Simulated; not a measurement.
Level of theory: DFT PBE, scalar-relativistic, plane waves, PAW. Settings: cutoff 420 eV, Γ-centred meshes no coarser than 0.19 Å⁻¹ for metals and 0.3 Å⁻¹ for insulators (2π included), Gaussian smearing.

These are static lattice energies at zero pressure. The comparison covers the computed candidates alone. The k mesh leaves about 4 meV/atom of noise in metals. No dispersion correction is applied, so the spacing between layers, chains or molecules is poorly fixed, and with it the volume and density (BAs R-3m, BAs Pmma). No run is spin-polarised.

7 distinct structures were compared, and 3 of them are shown here.

Task: Which of these relaxed structures of BAs is the lowest in energy?
A.

```xyz
4
Lattice="1.5029 0.8677 6.7907 -1.5029 0.8677 6.7907 0.0000 -1.7354 6.7907" Properties=species:S:1:pos:R:3 pbc="T T T"
B     0.0000    0.0000    3.4088
B     0.0000    0.0000   16.9635
As    0.0000    0.0000    8.2161
As    0.0000    0.0000   12.1561
```

B.

```xyz
4
Lattice="3.2022 0.0000 0.0000 0.0000 5.2423 0.0000 0.0000 0.0000 7.4082" Properties=species:S:1:pos:R:3 pbc="T T T"
B     0.8006    2.6211    4.1259
B     2.4017    2.6211    3.2823
As    0.8006    2.6211    2.0091
As    2.4017    2.6211    5.3991
```

C.

```xyz
2
Lattice="0.0000 2.4044 2.4044 2.4044 0.0000 2.4044 2.4044 2.4044 0.0000" Properties=species:S:1:pos:R:3 pbc="T T T"
B     0.0000    0.0000    0.0000
As    3.6066    3.6066    3.6066
```

Result: C. The F-43m (No. 216) one; the nearest of the others lies 690 meV/atom higher.

Cost: 11 of the runs behind this (PBE cell relaxation; inputs of 2 to 12 atoms) took 1.2 s to 5.5 min of wall time each (median 43 s), on 1 to 4 threads of various AMD EPYC and Arm Neoverse processors (where recorded). Launch command of the longest: `dft run input.yaml --threads 1 --pin off --max-ram 2560MiB --backend cpu --events-out ev --progress --plain --runs-dir out`. Some hosts were shared, and the program was a development build.
